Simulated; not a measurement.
CeI4O12: field gradients at two levels of theory

Cell: a structure deposited in the COD, its atoms then relaxed with PBE in this cell.

Space group P4_2/n:1 (No. 86); a = 9.9000, c = 5.3200 Å.

```
site  Wyckoff  site symmetry       x       y       z
  Ce       2b           -4..  0.0000  0.0000  0.5000
   I       8g              1  0.2764  0.9967  0.0344
 O11       8g              1  0.1956  0.9119  0.3032
 O19       8g              1  0.1527  0.9228  0.8079
 O27       8g              1  0.4124  0.8761  0.9893
```

One atom of each set is listed.

First run. Method: Kohn–Sham DFT, PBE, plane waves and PAW, scalar-relativistic, 420 eV cutoff, Γ-centred 2×2×4 k-points, Fermi–Dirac smearing 0.02 eV.

```json
{"site": "Ce", "V_zz (10²¹ V/m²)": "-5.17", "η": "0.00"}
{"site": "I", "V_zz (10²¹ V/m²)": "-50.6", "η": "0.28"}
{"site": "O11", "V_zz (10²¹ V/m²)": "14.54", "η": "0.18"}
{"site": "O19", "V_zz (10²¹ V/m²)": "13.56", "η": "0.18"}
{"site": "O27", "V_zz (10²¹ V/m²)": "13.69", "η": "0.47"}
```

Second run. The same atoms and settings, except that the functional is r2SCAN and the cutoff is 500 eV.

Task: Given the first result, estimate the second.

Result: 

| site | V_zz | η | change of V_zz |
| --- | --- | --- | --- |
| Ce | -4.95 | 0.00 | +0.22 |
| I | -53.5 | 0.28 | -2.94 |
| O11 | 15.37 | 0.19 | +0.83 |
| O19 | 14.25 | 0.15 | +0.69 |
| O27 | 14.42 | 0.46 | +0.73 |

The largest change of V_zz is on I, from -50.6 to -53.5. In per cent, |V_zz| changes by -4 on Ce, +6 on I, +5 to +6 on O (all sites that start above 0.5).

Without spin–orbit coupling the gradients at and beside Ce and I can be off by some per cent, at some sites by more. The database positions were far from equilibrium, so the relaxed structure may not be the compound's real one.
For the second run: The largest force is 0.9 eV/Å, so the atoms aren't at the calculated equilibrium and relaxing them would move these values. With these PAW files V_zz is typically within 2 to 3 % of all-electron values, but misses above 10 % occur on I.

Run times: of two timed runs behind this (inputs of 34 atoms), the shorter took 8.5 min of wall time and the longer 12 min, on one thread of Arm Neoverse V2. Launch command: `dft run input.yaml --threads 1 --pin off --max-ram 3072MiB --backend cpu --events-out ev --progress --plain --runs-dir out`. The hosts were shared, so the times are rough. The program was a development build.
